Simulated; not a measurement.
**Structures of LiAg: which is lowest?**

Plane-wave DFT with scalar-relativistic PAW potentials, cutoff 420 eV, Γ-centred meshes chosen by cell and gap, Gaussian smearing with energies taken to zero width. Every cell was relaxed (cell and atoms) in a run of its own, within the symmetry of its start. Functional: PBEsol.

Relaxed structures (starts from databases or built by putting these elements on another compound's sites):
A. P-6m2, 2 atoms in the computed cell, a = 2.866 Å, c = 4.440 Å; sites (symmetry × multiplicity) Li -6m2 × 1, Ag -6m2 × 1; start: built
B. Pm-3m, 2 atoms in the computed cell, a = 3.108 Å; sites (symmetry × multiplicity) Li m-3m × 1, Ag m-3m × 1; start: database
C. I4_1/amd, 4 atoms in the computed cell, a = 4.615 Å, c = 6.008 Å; sites (symmetry × multiplicity) Li -4m2 × 4, Ag -4m2 × 4; start: database

**Question.** Rank them by energy. Could pressure change the order?

**Answer.**
| structure | group | E − E(lowest) (meV/atom) | V (Å³/atom) | gap on mesh (eV) |
| --- | --- | --- | --- | --- |
| B | Pm-3m | 0.0 | 15.02 | 0.00 |
| C | I4_1/amd | 10.6 | 15.99 | 0.00 |
| A | P-6m2 | 40 | 15.79 | 0.00 |

B is lowest, 11 meV/atom under C. The lowest is also the densest of these, so pressure wouldn't bring one of the others in at first order. Other structures may lie lower than all of these, and vibrations aren't counted.

Time and hardware: 3 timed runs behind this (PBEsol cell relaxation; inputs of 2 to 4 atoms) needed 9.6 to 48 s of wall time each, on one thread of Arm Neoverse V2 (where recorded). Some hosts were shared, and the program was a development build.
